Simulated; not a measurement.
Ti2O:

```xyz
3
Lattice="2.9194 0.0000 0.0000 -1.4597 2.5283 0.0000 0.0000 0.0000 4.7130" Properties=species:S:1:pos:R:3 pbc="T T T"
Ti    0.0000    1.6855    3.3993
Ti    1.4597    0.8428    1.3137
O     0.0000    0.0000    0.0000
```

- Program: an electronic-structure code
- Task: relaxation of cell and atoms
- Functional: RPBE
- Potentials or basis: built-in PAW
- Cutoff: 420 eV (not typed: the program's choice for these potentials)
- k mesh: 10 × 10 × 6
- Occupations: fermi-dirac, width 0.05 eV
- Spin: no spin polarisation

At the start: volume 11.60 Å³/atom.

Where does the relaxation end?

It ends after 9 steps and the volume is 12.60 Å³/atom (+8.7 %); space group P-3m1 (No. 164, to 0.05 Å).

The path:
```
step  energy change (eV)  largest force (eV/Å)  volume (Å³)
   1              0.0000                0.9866        34.79
   2             -0.1469                0.4821        38.69
   3             -0.1809                0.1653        37.89
   4             -0.1828                0.0364        37.88
   5             -0.1835                0.0014        37.75
   6             -0.1835                0.0005        37.74
   7             -0.1923                0.0011        37.74
   8             -0.1922                0.0005        37.81
   9             -0.1924                0.0004        37.81
```

Final structure:
```
Ti O
1.0
     2.99665    0.00000    0.00000
    -1.49832    2.59517    0.00000
     0.00000    0.00000    4.86200
Ti O
2 1
Cartesian
  0.0000 1.7301 3.5578
  1.4983 0.8651 1.3042
  0.0000 0.0000 0.0000
```

Caveat: the plane-wave basis is chosen anew once the cell has moved, so the energies of steps on either side of that aren't comparable; the pressure holds a Pulay correction of +0.3 GPa for the finite cutoff; the PAW data sets come from PBE, with cores solved anew for the run's functional, which leaves a small shift of forces and pressure.

Run time: the RPBE cell relaxation behind this (3 atoms in its input) took 26 s of wall time on 2 threads of Intel Xeon at 2.7 GHz, with a peak memory of 0.4 GiB. Launch command: `dft run input.yaml --threads 2 --pin off --max-ram 5632MiB --backend cpu --events-out ev --progress --plain --runs-dir out`. The host was shared, and the program was a development build.
